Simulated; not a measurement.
## ZnBr₂, space group C2/m: band-curvature effective masses by finite differences, step by step

Computed with an electronic-structure code, Python API.

Interactive session:
```pycon
>>> import dft
>>> import numpy as np
>>> XC = "r2scan"
>>> KMESH = (6, 6, 4)
>>> SMEARING = "fixed"
>>> system = (
...     dft.Lattice.of([3.16047, -2.14053, 0.0], [3.16047, 2.14053, 0.0], [-1.24067, 0.0, 6.95584])
...     .atom("Zn", [0.0, 0.0, 0.0])
...     .atom("Br", [0.26661, 0.26661, 0.7916])
...     .atom("Br", [0.73339, 0.73339, 0.2084])
... )
>>> len(system.resolved().sites)
3
>>> base = system.calculation().functional(XC).kpoints(*KMESH).occupations(SMEARING)
>>> # find the band extrema among the mesh points first
>>> done = base.band_table().run(threads=1)
DeckWarning: basis.ecutwfc = 500 eV, auto-derived from the records' recommended cutoffs: set by Zn (their level for a meta-GGA)
>>> summary = done.report
>>> sorted(key for key in summary if key.endswith("_ev"))
['band_edges_ev', 'eigenvalues_ev', 'energy_sigma0_ev', 'entropy_ts_ev', 'fermi_energy_ev', 'free_energy_ev', 'gap_by_band_count_ev', 'harris_foulkes_ev', 'internal_energy_ev', 'lagrangian_ev', 'lagrangian_sigma0_ev', 'loop_fermi_energy_ev', 'occupations_fermi_energy_ev', 'residual_norms_ev']
>>> summary["n_kpoints"], summary["n_symmetry_ops"], summary["n_pw"]
(47, 4, 2379)
>>> levels = np.array(summary["eigenvalues_ev"])
>>> filled = round(summary["n_electrons"] / 2)
>>> edges = {"top filled band": (filled - 1, levels[:, filled - 1].argmax()), "lowest empty band": (filled, levels[:, filled].argmin())}
>>> gap = levels[:, filled].min() - levels[:, filled - 1].max()
>>> print(f"gap on the mesh {gap:.3f} eV")
gap on the mesh 3.767 eV
>>> if gap <= 0.05:
...     print("no gap: band-edge masses have no meaning here")
...     edges = {}
...
>>> reciprocal = 2 * np.pi * np.linalg.inv(done.lattice.cell_ang).T
>>> step = 0.01  # 1/A
>>> # second differences give the curvature tensor; masses are hbar^2/m_e = 7.61996 eV A^2 over its eigenvalues
>>> pairs = [(0, 1), (0, 2), (1, 2)]
>>> moves = [sign * axis for axis in np.eye(3) for sign in (-1, 1)]
>>> moves += [s1 * np.eye(3)[i] + s2 * np.eye(3)[j] for i, j in pairs for s1 in (1, -1) for s2 in (1, -1)]
>>> for name, (band, index) in edges.items():
...     together = int(np.sum(np.abs(levels[index] - levels[index, band]) < 2e-3))
...     print(name, "at k =", np.round(summary["kpoints_frac"][index], 4), f"E = {levels[index, band]:.4f} eV, degeneracy {together}")
...     centre = np.array(summary["kpoints_frac"][index]) @ reciprocal
...     points = [centre] + [centre + step * move for move in moves]
...     table = base.band_structure(points, intervals=1, cartesian=True).run(threads=1).band_structure().channels[0].eigenvalues_ev
...     if together > 1:
...         level = np.flatnonzero(np.abs(levels[index] - levels[index, band]) < 2e-3)
...         along = (table[1, level] + table[2, level] - 2 * table[0, level]) / step ** 2
...         print("  degenerate level, no single mass tensor; masses of its branches along x:", np.round(7.61996 / along, 3), "m_e")
...         continue
...     e = table[:, band]
...     hessian = np.diag((e[1:7:2] + e[2:7:2] - 2 * e[0]) / step ** 2)
...     for (i, j), (pp, pm, mp, mm) in zip(pairs, e[7:].reshape(3, 4)):
...         hessian[i, j] = hessian[j, i] = (pp - pm - mp + mm) / (4 * step ** 2)
...     curvatures, axes = np.linalg.eigh(hessian)
...     slope = (e[2:7:2] - e[1:7:2]) / (2 * step)
...     print("  slope (eV A):", np.round(slope, 3) + 0.0, "" if np.abs(slope).max() < 0.05 else "- no extremum here, so these are local curvatures and no band-edge masses")
...     for curvature, axis in zip(curvatures, axes.T):
...         print(f"  principal mass {7.61996 / curvature:8.3f} m_e along", np.round(axis, 2) + 0.0)
...
top filled band at k = [ 0.  -0.5 -0.5] E = 1.0583 eV, degeneracy 1
  slope (eV A): [0. 0. 0.]
  principal mass   -0.534 m_e along [-0.9   0.42  0.09]
  principal mass   -3.722 m_e along [0.26 0.37 0.89]
  principal mass  -22.133 m_e along [ 0.34  0.83 -0.45]
lowest empty band at k = [0. 0. 0.] E = 4.8249 eV, degeneracy 1
  slope (eV A): [0. 0. 0.]
  principal mass    0.517 m_e along [-0.15  0.   -0.99]
  principal mass    0.341 m_e along [0. 1. 0.]
  principal mass    0.314 m_e along [-0.99  0.    0.15]
```

Reading the output:
- Total energies depend on the potentials; only differences at equal settings carry meaning. A total without «per atom» is that of the whole cell that was run.
- Semilocal gaps usually lie well under measured ones.
- The Fermi level of a run with fixed occupations marks the highest occupied state on its mesh, not mid-gap.
- This cell is a computed structure, which may not be the phase found in nature.
- Levels are Kohn-Sham eigenvalues on this mesh, without spin-orbit coupling.
- Warnings are shown shortened and without file and line.
- The masses are finite-difference curvatures at extrema found on a coarse mesh, which needn't be the true band edges; a step that is long against the gap makes them too heavy. At a valence maximum the curvature is negative (the hole mass is its size); mixed signs mark a saddle. Spin-orbit coupling is left out, and light masses scale with the Kohn-Sham gap.
- The whole script took 29 s on 1 thread of Intel(R) Xeon(R) Platinum 8375C CPU @ 2.90GHz (Ice Lake), on a shared host, peak memory 0.64 GiB.
